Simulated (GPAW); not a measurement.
# MgSi (P4/mmm) in GPAW: settings compared

One crystal, MgSi, is run at these levels: BLYP+D3(BJ), BLYP+D4; tasks: relaxation of cell and atoms.

Program: GPAW 26.7.0. These are calculated values, not measurements. Logs are shortened: lines on timing, memory, paths and dates and some standing lists are left out, and cuts for length are marked. The log counts tension as positive stress, the text compression.

**1. Starting point**

The structure is tetragonal, space group P4/mmm (No. 123). Conventional cell: a = 2.908 Å, b = 2.908 Å, c = 4.103 Å, α = 90.00°, β = 90.00°, γ = 90.00°. Around Si (site symmetry 4/mmm) lie 8 Mg at 2.90 Å and 4 Si at 2.91 Å. Mg (site symmetry 4/mmm) has 8 Si at 2.90 Å and 4 Mg at 2.91 Å as nearest neighbours.

The cell comes from a database or a generator and needn't be the stable form of this composition.

**2. Relaxation of cell and atoms, BLYP+D3(BJ)**

Contents of run.py:

```python
from ase import Atoms
from ase.calculators.mixing import SumCalculator
from ase.filters import FrechetCellFilter
from ase.io import write
from ase.optimize import BFGS
from dftd3.ase import DFTD3
from gpaw import GPAW, PW, setup_paths

setup_paths.insert(0, '.')

atoms = Atoms(['Si', 'Mg'],
              cell=[[2.908394, 0.0, 0.0],
                    [0.0, 2.908394, 0.0],
                    [0.0, 0.0, 4.103427]],
              scaled_positions=[[0.5, 0.5, 0.5],
                                [0.0, 0.0, 0.0]],
              pbc=True)

calc = GPAW(mode=PW(800),
            xc='BLYP',
            kpts={'size': (9, 9, 7), 'gamma': True},
            occupations={'name': 'fermi-dirac', 'width': 0.05},
            nbands=15,
            convergence={'density': 1e-05, 'forces': 0.0001},
            eigensolver='davidson',
            maxiter=150,
            txt='gpaw.txt')
atoms.calc = SumCalculator([calc, DFTD3(method='blyp', damping='d3bj')])
opt = BFGS(FrechetCellFilter(atoms), trajectory='relax.traj', logfile='-')
done = opt.run(fmax=0.02, steps=60)
calc.write('gs.gpw')
write('result.traj', atoms)
print('Converged:', done)
print('Cell:', atoms.cell.cellpar().round(4))
print('Volume:', round(atoms.get_volume(), 4))
print(atoms.get_scaled_positions().round(5))
```

Potentials or basis: PAW data sets generated in the run's folder for this functional, pw.

Command:

```bash
> gpaw-setup -f BLYP Mg Si
> OMP_NUM_THREADS=1 python run.py
```

gpaw.txt:

```text
__  _  _
 | _ |_)|_||  |
 |__||  | ||/\| - 26.7.0

Input parameters:
  mode=PW(ecut=800.0),
  convergence={'density': 1e-05, 'forces': 0.0001},
  eigensolver=Davidson(niter=2),
  kpts=MonkhorstPack(size=(9, 9, 7), gamma=True),
  maxiter=150,
  nbands=15,
  occupations=Occupations(name='fermi-dirac', width=0.05),
  xc=XC(name='BLYP')

Diagonalizing LCAO Hamiltonian
Converting LCAO to pw mode
   .------.
  /|      |
 * |      |
 | | Si   |
 | |      |
 | .------.
 |/      /
 Mg-----*

Atoms  # Å, Bohr magnetons
|   | symbol |        x |        y |        z |    initial magnetic moments |
|---|--------|----------|----------|----------|-----------------------------|
| 0 |     Si | 1.454197 | 1.454197 | 2.051713 | ( 0.0000,  0.0000,  0.0000) |
| 1 |     Mg | 0.000000 | 0.000000 | 0.000000 | ( 0.0000,  0.0000,  0.0000) |

Unit cell  # Å
| periodic |        x |        y |        z |  lengths |    angles |
|----------|----------|----------|----------|----------|-----------|
|      yes | 2.908394 | 0.000000 | 0.000000 | 2.908394 | 90.000000 |
|      yes | 0.000000 | 2.908394 | 0.000000 | 2.908394 | 90.000000 |
|      yes | 0.000000 | 0.000000 | 4.103427 | 4.103427 | 90.000000 |

Number of symmetries: 16
Symmetry operations  # r_c * U_cc + t_c -> r_c
|    | kind |            matrix            |
|----|------|------------------------------|
|  0 |  E   |  1, 0, 0,  0, 1, 0,  0, 0, 1 |
|  1 |  σ   |  1, 0, 0,  0, 1, 0,  0, 0,-1 |
|  2 |  σ   |  1, 0, 0,  0,-1, 0,  0, 0, 1 |
|  3 |  C2  |  1, 0, 0,  0,-1, 0,  0, 0,-1 |
|  4 |  σ   |  0, 1, 0,  1, 0, 0,  0, 0, 1 |
|  5 |  C2  |  0, 1, 0,  1, 0, 0,  0, 0,-1 |
|  6 |  C4  |  0, 1, 0, -1, 0, 0,  0, 0, 1 |
|  7 |  S4  |  0, 1, 0, -1, 0, 0,  0, 0,-1 |
|  8 |  C4  |  0,-1, 0,  1, 0, 0,  0, 0, 1 |
[... 140 lines left out ...]
SCF iterations
|iter     | |      energy | eigst |  dens |force |
|---------|-|-------------|-------|-------|------|
|iter:   1| |   -5.132370 | +0.10 |       |      |
|iter:   2| |   -5.117825 | -0.98 | -1.25 |      |
|iter:   3| |   -5.045515 | -1.60 | -1.28 |      |
|iter:   4| |   -5.038158 | -3.11 | -1.83 |      |
|iter:   5| |   -5.038674 | -3.93 | -2.15 |      |
|iter:   6| |   -5.038703c| -5.33 | -3.24 |      |
|iter:   7| |   -5.038706c| -6.43 | -3.79 |      |
|iter:   8| |   -5.038708c| -6.59 | -4.18 |      |
|iter:   9| |   -5.038708c| -8.27c| -4.95 |      |
|iter:  10| |   -5.038708c| -9.85c| -5.98c|      |
|iter:  11| |   -5.038708c|-11.15c| -6.44c|-23.73c|
[... 38 lines left out ...]
No gap
No difference between direct/indirect transitions

Stress tensor  # eV/Ang^3
|         x |         y |        z |
|-----------|-----------|----------|
| -0.036843 |  0.000000 | 0.000000 |
|  0.000000 | -0.036843 | 0.000000 |
|  0.000000 |  0.000000 | 0.014586 |

Forces  # eV/Ang
|       x |       y |       z |
|---------|---------|---------|
| 0.00000 | 0.00000 | 0.00000 |  # Si   0
| 0.00000 | 0.00000 | 0.00000 |  # Mg   1

Interpolating wave functions to new cell

           Si

       Mg

Atoms  # Å, Bohr magnetons
|   | symbol |         x |         y |         z |    initial magnetic moments |
|---|--------|-----------|-----------|-----------|-----------------------------|
| 0 |     Si |  1.452237 |  1.452237 |  2.035926 | ( 0.0000,  0.0000,  0.0000) |
| 1 |     Mg | -0.000000 | -0.000000 | -0.000000 | ( 0.0000,  0.0000,  0.0000) |

Unit cell  # Å
| periodic |         x |         y |         z |  lengths |    angles |
|----------|-----------|-----------|-----------|----------|-----------|
|      yes |  2.904474 | -0.000000 | -0.000000 | 2.904474 | 90.000000 |
|      yes | -0.000000 |  2.904474 | -0.000000 | 2.904474 | 90.000000 |
|      yes | -0.000000 | -0.000000 |  4.071852 | 4.071852 | 90.000000 |

Number of symmetries: 16
Symmetry operations  # r_c * U_cc + t_c -> r_c
|    | kind |            matrix            |
|----|------|------------------------------|
|  0 |  E   |  1, 0, 0,  0, 1, 0,  0, 0, 1 |
|  1 |  σ   |  1, 0, 0,  0, 1, 0,  0, 0,-1 |
|  2 |  σ   |  1, 0, 0,  0,-1, 0,  0, 0, 1 |
|  3 |  C2  |  1, 0, 0,  0,-1, 0,  0, 0,-1 |
|  4 |  σ   |  0, 1, 0,  1, 0, 0,  0, 0, 1 |
|  5 |  C2  |  0, 1, 0,  1, 0, 0,  0, 0,-1 |
|  6 |  C4  |  0, 1, 0, -1, 0, 0,  0, 0, 1 |
|  7 |  S4  |  0, 1, 0, -1, 0, 0,  0, 0,-1 |
|  8 |  C4  |  0,-1, 0,  1, 0, 0,  0, 0, 1 |
[... 190 lines left out ...]
No gap
No difference between direct/indirect transitions

Stress tensor  # eV/Ang^3
|         x |         y |        z |
|-----------|-----------|----------|
| -0.039723 |  0.000000 | 0.000000 |
|  0.000000 | -0.039723 | 0.000000 |
|  0.000000 |  0.000000 | 0.006956 |

Forces  # eV/Ang
|       x |       y |       z |
|---------|---------|---------|
[... 201 lines left out ...]
  Free energy:      -4.959759
  Extrapolated:     -4.955894
[... 26 lines left out ...]
Stress tensor  # eV/Ang^3
|         x |         y |         z |
|-----------|-----------|-----------|
| -0.070261 |  0.000000 |  0.000000 |
|  0.000000 | -0.070261 |  0.000000 |
|  0.000000 |  0.000000 | -0.059268 |

Forces  # eV/Ang
|       x |        y |       z |
|---------|----------|---------|
| 0.00000 |  0.00000 | 0.00000 |  # Si   0
| 0.00000 | -0.00000 | 0.00000 |  # Mg   1

Interpolating wave functions to new cell

           Si

       Mg

Atoms  # Å, Bohr magnetons
|   | symbol |         x |         y |        z |    initial magnetic moments |
|---|--------|-----------|-----------|----------|-----------------------------|
| 0 |     Si |  1.441189 |  1.441189 | 1.927944 | ( 0.0000,  0.0000,  0.0000) |
| 1 |     Mg | -0.000000 | -0.000000 | 0.000000 | ( 0.0000,  0.0000,  0.0000) |

Unit cell  # Å
| periodic |         x |        y |         z |  lengths |    angles |
|----------|-----------|----------|-----------|----------|-----------|
|      yes |  2.882377 | 0.000000 | -0.000000 | 2.882377 | 90.000000 |
|      yes | -0.000000 | 2.882377 | -0.000000 | 2.882377 | 90.000000 |
|      yes |  0.000000 | 0.000000 |  3.855887 | 3.855887 | 90.000000 |

Number of symmetries: 16
Symmetry operations  # r_c * U_cc + t_c -> r_c
|    | kind |            matrix            |
|----|------|------------------------------|
|  0 |  E   |  1, 0, 0,  0, 1, 0,  0, 0, 1 |
|  1 |  σ   |  1, 0, 0,  0, 1, 0,  0, 0,-1 |
|  2 |  σ   |  1, 0, 0,  0,-1, 0,  0, 0, 1 |
|  3 |  C2  |  1, 0, 0,  0,-1, 0,  0, 0,-1 |
|  4 |  σ   |  0, 1, 0,  1, 0, 0,  0, 0, 1 |
|  5 |  C2  |  0, 1, 0,  1, 0, 0,  0, 0,-1 |
|  6 |  C4  |  0, 1, 0, -1, 0, 0,  0, 0, 1 |
|  7 |  S4  |  0, 1, 0, -1, 0, 0,  0, 0,-1 |
|  8 |  C4  |  0,-1, 0,  1, 0, 0,  0, 0, 1 |
[... 193 lines left out ...]
Stress tensor  # eV/Ang^3
|         x |         y |         z |
|-----------|-----------|-----------|
| -0.066392 |  0.000000 | -0.000000 |
|  0.000000 | -0.066392 |  0.000000 |
| -0.000000 |  0.000000 | -0.053011 |

Forces  # eV/Ang
|        x |        y |       z |
|----------|----------|---------|
|  0.00000 | -0.00000 | 0.00000 |  # Si   0
| -0.00000 |  0.00000 | 0.00000 |  # Mg   1

Interpolating wave functions to new cell

           Si

       Mg

Atoms  # Å, Bohr magnetons
|   | symbol |         x |         y |        z |    initial magnetic moments |
|---|--------|-----------|-----------|----------|-----------------------------|
| 0 |     Si |  1.445575 |  1.445575 | 1.929523 | ( 0.0000,  0.0000,  0.0000) |
| 1 |     Mg | -0.000000 | -0.000000 | 0.000000 | ( 0.0000,  0.0000,  0.0000) |

Unit cell  # Å
| periodic |        x |         y |         z |  lengths |    angles |
|----------|----------|-----------|-----------|----------|-----------|
|      yes | 2.891150 | -0.000000 |  0.000000 | 2.891150 | 90.000000 |
|      yes | 0.000000 |  2.891150 | -0.000000 | 2.891150 | 90.000000 |
|      yes | 0.000000 |  0.000000 |  3.859046 | 3.859046 | 90.000000 |

Number of symmetries: 16
Symmetry operations  # r_c * U_cc + t_c -> r_c
|    | kind |            matrix            |
|----|------|------------------------------|
|  0 |  E   |  1, 0, 0,  0, 1, 0,  0, 0, 1 |
|  1 |  σ   |  1, 0, 0,  0, 1, 0,  0, 0,-1 |
|  2 |  σ   |  1, 0, 0,  0,-1, 0,  0, 0, 1 |
|  3 |  C2  |  1, 0, 0,  0,-1, 0,  0, 0,-1 |
|  4 |  σ   |  0, 1, 0,  1, 0, 0,  0, 0, 1 |
|  5 |  C2  |  0, 1, 0,  1, 0, 0,  0, 0,-1 |
|  6 |  C4  |  0, 1, 0, -1, 0, 0,  0, 0, 1 |
|  7 |  S4  |  0, 1, 0, -1, 0, 0,  0, 0,-1 |
|  8 |  C4  |  0,-1, 0,  1, 0, 0,  0, 0, 1 |
[... 193 lines left out ...]
Stress tensor  # eV/Ang^3
|         x |         y |         z |
|-----------|-----------|-----------|
| -0.062588 |  0.000000 |  0.000000 |
|  0.000000 | -0.062588 |  0.000000 |
|  0.000000 |  0.000000 | -0.049680 |

Forces  # eV/Ang
|        x |        y |       z |
|----------|----------|---------|
| -0.00000 | -0.00000 | 0.00000 |  # Si   0
| -0.00000 |  0.00000 | 0.00000 |  # Mg   1

Interpolating wave functions to new cell

           Si
[... 169 lines left out ...]
SCF iterations
|iter     | |      energy | eigst |  dens |force |
|---------|-|-------------|-------|-------|------|
|iter:   1| |   -5.008373 |       |       |      |
|iter:   2| |   -5.008603 | -2.79 | -2.44 |      |
|iter:   3| |   -5.010598c| -3.64 | -2.45 |      |
|iter:   4| |   -5.008213c| -4.27 | -2.75 |      |
|iter:   5| |   -5.008184c| -5.90 | -3.29 |      |
|iter:   6| |   -5.008186c| -6.97 | -3.70 |      |
|iter:   7| |   -5.008186c| -7.32 | -4.07 |      |
|iter:   8| |   -5.008186c| -8.92c| -5.13c|      |
|iter:   9| |   -5.008186c| -9.43c| -5.47c|-24.34c|

Converged in 9 steps
Energy contributions relative to reference atoms: (reference = -13344.177285)

Energy contributions:
  Kinetic:           9.475398
  Coulomb:          -5.583802
  Zero:             -0.088529
  External:          0.000000
  Xc:               -8.807030
  Entropy:          -0.008446
  Spinorbit:         0.000000
  ----------------------------
  Free energy:      -5.012409
  Extrapolated:     -5.008186
[... 26 lines left out ...]
Stress tensor  # eV/Ang^3
|         x |         y |         z |
|-----------|-----------|-----------|
| -0.055960 |  0.000000 |  0.000000 |
|  0.000000 | -0.055960 |  0.000000 |
|  0.000000 |  0.000000 | -0.047612 |

Forces  # eV/Ang
|       x |        y |       z |
|---------|----------|---------|
| 0.00000 |  0.00000 | 0.00000 |  # Si   0
| 0.00000 | -0.00000 | 0.00000 |  # Mg   1

Interpolating wave functions to new cell

           Si
[... 222 lines left out ...]
Stress tensor  # eV/Ang^3
|         x |         y |         z |
|-----------|-----------|-----------|
| -0.052762 | -0.000000 |  0.000000 |
| -0.000000 | -0.052762 | -0.000000 |
|  0.000000 | -0.000000 | -0.051795 |

Forces  # eV/Ang
|        x |       y |       z |
|----------|---------|---------|
| -0.00000 | 0.00000 | 0.00000 |  # Si   0
|  0.00000 | 0.00000 | 0.00000 |  # Mg   1

Interpolating wave functions to new cell

           Si
[... 221 lines left out ...]
Stress tensor  # eV/Ang^3
|         x |         y |         z |
|-----------|-----------|-----------|
| -0.054170 | -0.000000 |  0.000000 |
| -0.000000 | -0.054170 |  0.000000 |
|  0.000000 |  0.000000 | -0.053663 |

Forces  # eV/Ang
|        x |       y |       z |
|----------|---------|---------|
|  0.00000 | 0.00000 | 0.00000 |  # Si   0
| -0.00000 | 0.00000 | 0.00000 |  # Mg   1

# Writing to gs.gpw (mode='')
```

Run time: 2.3 min. Hardware: 1 thread of Arm Neoverse V1, shared host; peak memory 0.32 GiB.

What came out:

```yaml
Free_energy: -6.7571 eV
Relaxed_volume: 16.32 Å³/atom
Relaxed_cell: a = 2.923 Å, b = 2.923 Å, c = 3.820 Å, α = 90.00°, β = 90.00°, γ = 90.00°
Space_group_after_relaxing_to_0.05_Å: P4/mmm (No. 123)
Energy_gained_by_relaxing: 38.4 meV/atom
Ionic_steps: 8
Pressure_after_relaxing: -0.1 GPa
Band_gap_on_the_k_mesh: none (metal or under the smearing width)
Dispersion_energy_per_atom: -0.871 eV
```

Step by step:
```tsv
step	energy change (eV)	largest force (eV/Å)	pressure (GPa)	volume (Å³)
1	0.0000	0.0000	-4.49	34.71
2	-0.0169	0.0000	-3.95	34.35
3	-0.0707	0.0000	1.40	31.79
4	-0.0719	0.0000	0.81	32.04
5	-0.0732	0.0000	0.36	32.26
6	-0.0756	0.0000	-0.23	32.63
7	-0.0767	0.0000	-0.28	32.74
8	-0.0768	0.0000	-0.09	32.64
```

Final structure:
```
Si Mg
1.0
     2.92342    0.00000    0.00000
     0.00000    2.92342    0.00000
     0.00000    0.00000    3.81959
Si Mg
1 1
Direct
  0.50000 0.50000 0.50000
  0.00000 0.00000 0.00000
```

Levels at points of the mesh, in eV from the Fermi level:
```tsv
k point	band 3	band 4	band 5	band 6	band 7	band 8	band 9	band 10	band 11
(0.00, 0.00, 0.00)	-43.39	-43.39	-11.41	-2.07	0.30	3.95	3.95	5.18	8.22
```

Caveat: the real-space grid changes only in steps as the cell moves; pairwise dispersion overbinds metals, which lowers pressure and volume.

**3. Relaxation of cell and atoms, BLYP+D4**

Edit run.py of step 2 so:

```diff
@@ -5,3 +5,3 @@
 from ase.optimize import BFGS
-from dftd3.ase import DFTD3
+from dftd4.ase import DFTD4
 from gpaw import GPAW, PW, setup_paths
@@ -27,3 +27,3 @@
             txt='gpaw.txt')
-atoms.calc = SumCalculator([calc, DFTD3(method='blyp', damping='d3bj')])
+atoms.calc = SumCalculator([calc, DFTD4(method='blyp')])
 opt = BFGS(FrechetCellFilter(atoms), trajectory='relax.traj', logfile='-')
```

Potentials or basis: PAW data sets generated in the run's folder for this functional, pw.

Command:

```bash
> gpaw-setup -f BLYP Mg Si
> OMP_NUM_THREADS=1 python run.py
```

Run time: 2.4 min. Hardware: 1 thread of Arm Neoverse V1, shared host; peak memory 0.32 GiB.

It converged, with:

- Free energy: -5.9463 eV
- Relaxed volume: 17.34 Å³/atom
- Relaxed cell: a = 2.992 Å, b = 2.992 Å, c = 3.874 Å, α = 90.00°, β = 90.00°, γ = 90.00°
- Space group after relaxing (to 0.05 Å): P4/mmm (No. 123)
- Energy gained by relaxing: 27.6 meV/atom
- Ionic steps: 8
- Pressure after relaxing: 0.0 GPa
- Band gap on the k mesh: none (metal or under the smearing width)
- Dispersion energy per atom: -0.426 eV

Stress tensor (GPa, compression positive):
```
 0.02  0.00  0.00
 0.00  0.02  0.00
 0.00  0.00 -0.09
```

The path:
```
step  energy change (eV)  largest force (eV/Å)  pressure (GPa)  volume (Å³)
   1              0.0000                0.0000           -0.86        34.71
   2             -0.0082                0.0000           -0.72        34.64
   3             -0.0505                0.0000            0.99        34.04
   4             -0.0523                0.0000            1.32        33.98
   5             -0.0533                0.0000            1.03        34.10
   6             -0.0545                0.0000            0.52        34.36
   7             -0.0552                0.0000            0.07        34.62
   8             -0.0552                0.0000           -0.02        34.69
```

Final structure:
```
Si Mg
1.0
     2.99220    0.00000    0.00000
     0.00000    2.99220    0.00000
     0.00000    0.00000    3.87442
Si Mg
1 1
Direct
  0.50000 0.50000 0.50000
  0.00000 0.00000 0.00000
```

Levels at points of the mesh, in eV from the Fermi level:
```
           k point  band 5  band 6  band 7  band 8  band 9  band 10
(0.00, 0.00, 0.00)  -10.98   -1.85    0.42    3.67    3.67     5.18
```

Caveat: the real-space grid changes only in steps as the cell moves; pairwise dispersion overbinds metals, which lowers pressure and volume.
